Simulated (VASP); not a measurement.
# Al2O3 (R-3) in VASP: notebook

The runs below take Al2O3 through relaxation of cell and atoms, with PBE.

All numbers are computed with VASP 6.6.1; they aren't measurements. Logs are shortened: lines on timing, memory, paths and dates and some standing lists are left out, and cuts for length are marked.

### Step 1. Starting point

It takes space group R-3 (No. 148, trigonal). The conventional cell has a = 4.798 Å, b = 4.798 Å, c = 13.388 Å, α = 90.00°, β = 90.00°, γ = 120.00°. Around Al (site symmetry 3) lie 6 O at 1.83 to 2.00 Å. Al (site symmetry -3) is surrounded by 6 O at 1.92 Å. Around Al (site symmetry -3) lie 6 O at 1.91 Å. O (site symmetry 1) is surrounded by 4 Al at 1.83 to 2.00 Å.

Measurements of this composition are mostly on another form, of space group No. 167.

### Step 2. Relaxation of cell and atoms, PBE

INCAR reads:

```
ALGO     = Normal         # electronic algorithm
EDIFF    = 1E-6           # SCF threshold, eV
EDIFFG   = -0.02          # ionic threshold
ENCUT    = 600            # plane-wave cutoff, eV
GGA      = PE             # functional
IBRION   = 2              # ionic algorithm
ISIF     = 3              # what is computed and relaxed
ISMEAR   = -1             # smearing method
LASPH    = T              # aspherical terms in the spheres
LCHARG   = F              # write CHGCAR
LREAL    = F              # projectors in reciprocal space
LWAVE    = F              # write WAVECAR
NELM     = 80             # most SCF steps
NSW      = 60             # ionic steps
PREC     = Accurate       # precision mode
SIGMA    = 0.05           # smearing width, eV
```

KPOINTS reads:

```
k-points
0
Gamma
  7 7 7
```

POSCAR reads:

```
Al2O3
1.0
    2.3988000139      1.3849478338      4.4627087000
   -2.3988000139      1.3849478338      4.4627087000
    0.0000000000     -2.7698956675      4.4627087000
Al O
4 6
Direct
    0.6931981500      0.6931981500      0.6931981500
    0.3068018500      0.3068018500      0.3068018500
    0.5000000000      0.5000000000      0.5000000000
    0.0000000000      0.0000000000      0.0000000000
    0.1079725200      0.3960377100      0.7203614700
    0.2796385300      0.8920274800      0.6039622900
    0.6039622900      0.2796385300      0.8920274800
    0.3960377100      0.7203614700      0.1079725200
    0.7203614700      0.1079725200      0.3960377100
    0.8920274800      0.6039622900      0.2796385300
```

Potentials or basis: VASP PAW PBE potentials, release 64 (Al, O).

The run is started by

```
$ cat potpaw_PBE.64/Al/POTCAR potpaw_PBE.64/O/POTCAR > POTCAR
$ mpirun -np 1 vasp_std > vasp.out
```

OUTCAR:

```text
EDIFF = 1E-6
   EDIFFG = -0.02
   ENCUT = 600
   GGA = PE
   IBRION = 2
   ISIF = 3
   ISMEAR = -1
   LASPH = T
   LREAL = F
   NELM = 80
   NSW = 60
   PREC = Accurate

 ion  position               nearest neighbor table
   1  0.693  0.693  0.693-   5 1.83   8 1.83   9 1.83  10 2.00   6 2.00   7 2.00   3 2.59   4 2.79
                             4 2.79   4 2.79   2 2.86   2 2.86   2 2.86   3 3.35   3 3.35   3 3.35
   2  0.307  0.307  0.307-  10 1.83   7 1.83   6 1.83   5 2.00   9 2.00   8 2.00   3 2.59   4 2.79
                             4 2.79   4 2.79   1 2.86   1 2.86   1 2.86   3 3.35   3 3.35   3 3.35
   3  0.500  0.500  0.500-   7 1.92   8 1.92   6 1.92   9 1.92   5 1.92  10 1.92   1 2.59   2 2.59
                             2 3.35   1 3.35   2 3.35   2 3.35   1 3.35   1 3.35
   4  0.000  0.000  0.000-   7 1.91   8 1.91   6 1.91   9 1.91   5 1.91  10 1.91   1 2.79   1 2.79
                             2 2.79   2 2.79   1 2.79   2 2.79
   5  0.108  0.396  0.720-   1 1.83   4 1.91   3 1.92   2 2.00
   6  0.280  0.892  0.604-   2 1.83   4 1.91   3 1.92   1 2.00
   7  0.604  0.280  0.892-   2 1.83   4 1.91   3 1.92   1 2.00
   8  0.396  0.720  0.108-   1 1.83   4 1.91   3 1.92   2 2.00
   9  0.720  0.108  0.396-   1 1.83   4 1.91   3 1.92   2 2.00
  10  0.892  0.604  0.280-   2 1.83   4 1.91   3 1.92   1 2.00

  LATTYP: Found a trigonal (rhomboedric) cell.
 ALAT       =     5.2524366679
 COS(alpha) =     0.5828459811

  Lattice vectors:

 A1 = (   2.3988000139,   1.3849478338,   4.4627087000)
 A2 = (  -2.3988000139,   1.3849478338,   4.4627087000)
 A3 = (   0.0000000000,  -2.7698956675,   4.4627087000)

Analysis of symmetry for initial positions (statically):
=====================================================================
 Subroutine PRICEL returns:
 Original cell was already a primitive cell.

 Routine SETGRP: Setting up the symmetry group for a
 trigonal (rhombohedral) supercell.

 Subroutine GETGRP returns: Found  6 space group operations
 (whereof  6 operations were pure point group operations)
 out of a pool of 12 trial point group operations.

The static configuration has the point symmetry S_6 .

Analysis of symmetry for dynamics (positions and initial velocities):
=====================================================================
 Subroutine PRICEL returns:
 Original cell was already a primitive cell.

 Routine SETGRP: Setting up the symmetry group for a
 trigonal (rhombohedral) supercell.

 Subroutine GETGRP returns: Found  6 space group operations
 (whereof  6 operations were pure point group operations)
 out of a pool of 12 trial point group operations.

The dynamic configuration has the point symmetry S_6 .

 Subroutine INISYM returns: Found  6 space group operations
 (whereof  6 operations are pure point group operations),
 and found     1 'primitive' translations

----------------------------------------------------------------------------------------

                                     Primitive cell

  volume of cell :      88.9564

  direct lattice vectors                    reciprocal lattice vectors
     2.398800014  1.384947834  4.462708700     0.208437551  0.120341476  0.074693052
    -2.398800014  1.384947834  4.462708700    -0.208437551  0.120341476  0.074693052
     0.000000000 -2.769895668  4.462708700     0.000000000 -0.240682952  0.074693052

  length of vectors
     5.252436668  5.252436668  5.252436668     0.252006618  0.252006618  0.252006618

  position of ions in fractional coordinates (direct lattice)
     0.693198150  0.693198150  0.693198150
     0.306801850  0.306801850  0.306801850
     0.500000000  0.500000000  0.500000000
     0.000000000  0.000000000  0.000000000
     0.107972520  0.396037710  0.720361470
     0.279638530  0.892027480  0.603962290
     0.603962290  0.279638530  0.892027480
     0.396037710  0.720361470  0.107972520
     0.720361470  0.107972520  0.396037710
     0.892027480  0.603962290  0.279638530

  ion indices of the primitive-cell ions
   primitive index   ion index
                 1           1
                 2           2
                 3           3
                 4           4
                 5           5
                 6           6
                 7           7
                 8           8
                 9           9
                10          10

----------------------------------------------------------------------------------------

 KPOINTS: k-points

Automatic generation of k-mesh.
 Grid dimensions read from file:
 generate k-points for:    7    7    7

 Generating k-lattice:

  Cartesian coordinates                     Fractional coordinates (reciprocal lattice)
     0.029776793  0.017191639  0.010670436     0.142857143  0.000000000  0.000000000
    -0.029776793  0.017191639  0.010670436     0.000000000  0.142857143  0.000000000
     0.000000000 -0.034383279  0.010670436    -0.000000000 -0.000000000  0.142857143

  Length of vectors
     0.036000945  0.036000945  0.036000945

  Shift w.r.t. Gamma in fractional coordinates (k-lattice)
     0.000000000  0.000000000  0.000000000

 Subroutine IBZKPT returns following result:
 ===========================================

 Found     60 irreducible k-points:

 Following reciprocal coordinates:
            Coordinates               Weight
  0.000000  0.000000  0.000000      1.000000
  0.142857  0.000000 -0.000000      6.000000
  0.285714  0.000000 -0.000000      6.000000
  0.428571  0.000000 -0.000000      6.000000
  0.142857  0.142857 -0.000000      6.000000
  0.285714  0.142857 -0.000000      6.000000
[... 16 lines left out ...]
  0.142857  0.142857  0.142857      2.000000
  0.285714  0.142857  0.142857      6.000000
 [... further k-points ...]
   k-points           NKPTS =     60   k-points in BZ     NKDIM =     60   number of bands    NBANDS=     30
   number of dos      NEDOS =    301   number of ions     NIONS =     10
   total plane-waves  NPLWV =  74088
   dimension x,y,z NGX =    42 NGY =   42 NGZ =   42
   dimension x,y,z NGXF=    84 NGYF=   84 NGZF=   84
   ions per type =               4   6
   NGX,Y,Z   is equivalent  to a cutoff of  13.29, 13.29, 13.29 a.u.
   NGXF,Y,Z  is equivalent  to a cutoff of  26.59, 26.59, 26.59 a.u.
 SYSTEM =  unknown system
   PREC   = accura    normal or accurate (medium, high low for compatibility)
   ISTART =      0    job   : 0-new  1-cont  2-samecut
   ICHARG =      2    charge: 1-file 2-atom 10-const
   ISPIN  =      1    spin polarized calculation?
   LNONCOLLINEAR =      F non collinear calculations
   LSORBIT =      F    spin-orbit coupling
   LASPH  =      T    aspherical Exc in radial PAW
   ENCUT  =  600.0 eV  44.10 Ry    6.64 a.u.  10.49 10.49 10.49*2*pi/ulx,y,z
   NELM   =     80;   NELMIN=  2; NELMDL= -5     # of ELM steps
   EDIFF  = 0.1E-05   stopping-criterion for ELM
   LREAL  =      F    real-space projection
   EDIFFG = -.2E-01   stopping-criterion for IOM
   NSW    =     60    number of steps for IOM
   IBRION =      2    ionic relax: 0-MD 1-quasi-New 2-CG
   NFREE  =      1    steps in history (QN), initial steepest desc. (CG)
   ISIF   =      3    stress and relaxation
   ISYM   =      2    0-nonsym 1-usesym 2-fastsym
   POTIM  = 0.5000    time-step for ionic-motion
   TEBEG  =    0.0;   TEEND  =   0.0 temperature during run
   PSTRESS=    0.0 pullay stress
   NELECT =      48.0000    total number of electrons
   NUPDOWN=      -1.0000    fix difference up-down
   EMIN   =  10.00;   EMAX   =-10.00  energy-range for DOS
   EFERMI =   0.00;   METHOD = LEGACY
   ISMEAR =    -1;   SIGMA  =   0.05  broadening in eV -4-tet -1-fermi 0-gaus
   EFERMI_NEDOS =   21; number of points for ismear=-14 and -15
   IALGO  =     38    algorithm
   IMIX   =      4    mixing-type and parameters
     AMIX     =   0.40;   BMIX     =  1.00
     AMIX_MAG =   1.60;   BMIX_MAG =  1.00
  volume/ion in A,a.u.               =       8.90        60.03
  Fermi-wavevector in a.u.,A,eV,Ry     =   1.332793  2.518614 24.168548  1.776338
  Thomas-Fermi vector in A             =   2.461701
   LORBIT       =      0    0 simple, 1 ext, 2 COOP (PROOUT), +10 PAW based schemes
   GGA     = PE    functional components
   LHFCALC =     F    Hartree Fock is set to
   AEXX    =    0.0000 exact exchange contribution
   IVDW    =     0    specifies the selected vdW correction
   LEPSILON=     F    determine dielectric tensor
   LRPA    =     F    only Hartree local field effects (RPA)
 conjugate gradient relaxation of ions
 non-spin polarized calculation
  energy-cutoff  :      600.00
  volume of cell :       88.96
 maximum number of plane-waves:      3000
 NGX is ok and might be reduce to    42
   NGX = 21   NGY = 21   NGZ = 21

--------------------------------------- Ionic step        1  -------------------------------------------

 number of electron      47.9999995 magnetization

 Free energy of the ion-electron system (eV)
  ---------------------------------------------------
  ext. energy  EPLUGINS =         0.00000000
  ---------------------------------------------------
  free energy    TOTEN  =       -74.09762128 eV

  energy without entropy =      -74.09762128  energy(sigma->0) =      -74.09762128

------------------------ aborting loop because EDIFF is reached ----------------------------------------

  FORCE on cell =-STRESS in cart. coord.  units (eV):
  Direction    XX          YY          ZZ          XY          YZ          ZX
  --------------------------------------------------------------------------------------
  -------------------------------------------------------------------------------------
  Total        4.3021867      4.3021867      4.1115434     -0.0000000      0.0000000      0.0000000
  in kB       77.4858834     77.4858834     74.0522425     -0.0000002      0.0000000      0.0000000
  external PRESSURE =      76.3413365 kB  Pullay stress =       0.0000000 kB
[... 249 lines left out ...]
  energy  without entropy=      -74.1672224765  energy(sigma->0) =      -74.16722248

--------------------------------------- Ionic step        7  -------------------------------------------

 number of electron      48.0000003 magnetization

 Free energy of the ion-electron system (eV)
  ---------------------------------------------------
  ext. energy  EPLUGINS =         0.00000000
  ---------------------------------------------------
  free energy    TOTEN  =       -74.16738759 eV

  energy without entropy =      -74.16738759  energy(sigma->0) =      -74.16738759

 E-fermi :   6.2221     XC(G=0): -11.1791

 val. band max:        5.0998193898   @ k =   0.1429   0.1429   0.1429
 cond. band min:      10.7714630512   @ k =   0.0000   0.0000   0.0000
 fundamental gap:      5.6716436615
 Fermi energy:         6.2221200538

 k-point     1 :       0.0000    0.0000    0.0000
  band No.  band energies     occupation
      1     -13.8835      2.00000
      2     -11.6282      2.00000
      3     -11.3003      2.00000
      4     -11.3003      2.00000
      5     -11.2847      2.00000
      6     -11.2847      2.00000
[... 781 lines left out ...]
     29      16.3225      0.00000
     30      16.5780      0.00000

 [... further k-points ...]

------------------------ aborting loop because EDIFF is reached ----------------------------------------

  FORCE on cell =-STRESS in cart. coord.  units (eV):
  Direction    XX          YY          ZZ          XY          YZ          ZX
  --------------------------------------------------------------------------------------
  -------------------------------------------------------------------------------------
  Total       -0.0473063     -0.0473063     -0.0451516     -0.0000000     -0.0000000      0.0000000
  in kB       -0.8241071     -0.8241071     -0.7865707     -0.0000004     -0.0000000      0.0000000
  external PRESSURE =      -0.8115950 kB  Pullay stress =       0.0000000 kB
[... 25 lines left out ...]
  FREE ENERGIE OF THE ION-ELECTRON SYSTEM (eV)
  ---------------------------------------------------
  free  energy   TOTEN  =       -74.1673875901 eV

  energy  without entropy=      -74.1673875900  energy(sigma->0) =      -74.16738759

 reached required accuracy - stopping structural energy minimisation
```

It took 6.4 min on 1 thread of Intel Xeon 6975P-C (Granite Rapids), shared host; peak memory 0.35 GiB.

Results:

```
Free energy                            : -74.1674 eV
Relaxed volume                         : 9.20 Å³/atom
Relaxed cell                           : a = 5.315 Å, b = 5.315 Å, c = 5.315 Å, α = 54.28°, β = 54.28°, γ = 54.28°
Space group after relaxing (to 0.05 Å) : R-3 (No. 148)
Energy gained by relaxing              : 7.0 meV/atom
Ionic steps                            : 7
Pressure after relaxing                : -0.1 GPa
Largest force after relaxing           : 0.017 eV/Å
Band gap on the k mesh                 : 5.67 eV, indirect (least direct gap 5.69 eV)
```

Forces on the atoms (eV/Å):
```
Al   0.000  0.000 -0.017
Al   0.000  0.000  0.017
Al   0.000  0.000  0.000
Al   0.000  0.000  0.000
O    0.002  0.001 -0.010
O    0.002 -0.001  0.010
O    0.000  0.002  0.010
O    0.000 -0.002 -0.010
O   -0.002  0.001 -0.010
O   -0.002 -0.001  0.010
```

Step by step:
| step | energy change (eV) | largest force (eV/Å) | pressure (GPa) | volume (Å³) |
| --- | --- | --- | --- | --- |
| 1 | 0.0000 | 0.2434 | 7.63 | 88.96 |
| 2 | -0.0023 | 0.4148 | -6.37 | 94.53 |
| 3 | -0.0676 | 0.1085 | 0.16 | 91.70 |
| 4 | -0.0676 | 0.1022 | 0.29 | 91.65 |
| 5 | -0.0696 | 0.0247 | 0.12 | 91.85 |
| 6 | -0.0696 | 0.0271 | 0.13 | 91.86 |
| 7 | -0.0698 | 0.0167 | -0.08 | 91.97 |

Final structure:
```xyz
10
Lattice="2.4242 1.3996 4.5176 -2.4242 1.3996 4.5176 0.0000 -2.7993 4.5176" Properties=species:S:1:pos:R:3 pbc="T T T"
Al    0.0000    0.0000    9.3985
Al    0.0000    0.0000    4.1543
Al    0.0000    0.0000    6.7764
Al    0.0000    0.0000    0.0000
O    -0.6993   -1.3116    5.5323
O    -1.4855   -0.0502    8.0206
O     0.7862   -1.2614    8.0206
O    -0.7862    1.2614    5.5323
O     1.4855    0.0502    5.5323
O     0.6993    1.3116    8.0206
```

Caveat: an odd mesh through Γ misses points on the zone boundary, where band edges often lie.

(Continued in part 2 of 2.)
